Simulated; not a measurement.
**Density of states of CsI**

```
Cs I
1.0
     4.66521    0.00000    0.00000
     0.00000    4.66521    0.00000
     0.00000    0.00000    4.66521
Cs I
1 1
Direct
  0.00000 0.00000 0.00000
  0.50000 0.50000 0.50000
```

The conventional cell has a = 4.665 Å, b = 4.665 Å, c = 4.665 Å, α = 90.00°, β = 90.00°, γ = 90.00°. Around Cs (atom 1) lie 8 I at 4.04 Å. Around I (atom 2) lie 8 Cs at 4.04 Å.

Structure from Materials Project entry mp-1056920 (possibly hypothetical), not relaxed further.

No spin–orbit coupling, which matters for the heavy atoms here.

Method: DFT, r2SCAN, all-electron LAPW, scalar-relativistic.

Numerical set-up: a Γ-centred 7×7×7 k mesh, Fermi–Dirac smearing of 0.02 eV, basis error target 1 meV/atom, no spin polarisation.

States per eV and cell, averaged over 0.6 eV, from -11.2 to 6.0 eV, with energies (bin centres) from the valence-band top; empty bins are left out. The partial columns, the largest 4 alone, are projections on Löwdin-orthogonalised atomic shells (those that the program's projection atoms carry: the occupied ones and, for some elements, an empty d or f shell; other empty shells have no column), summed over atoms of an element. Weights on diffuse s and p shells depend on that basis and aren't pure angular character.

```csv
E (eV),total,Cs 5p,I 5p,I 5s,Cs 6s
-11.0,3.01,0.04,0.00,2.81,0.15
-10.4,0.32,0.00,0.00,0.32,0.00
-7.4,10.00,9.83,0.09,0.06,0.02
-1.4,0.51,0.00,0.44,0.00,0.06
-0.8,5.37,0.07,5.06,0.01,0.17
-0.2,4.12,0.03,4.04,0.00,0.01
4.6,0.06,0.00,0.00,0.01,0.02
5.2,1.51,0.00,0.03,0.03,0.47
5.8,3.38,0.01,0.08,0.05,0.84
```

(1) Which of the resolved shells contributes most in the top eV of the valence band?

Results:

(1) I 5p, with 96 % of all states there; Cs 6s follows with 2 %.

Time and hardware: the run behind this (2 atoms in its input) took 13 s of wall time on one thread (processor not recorded). The program was a development build.
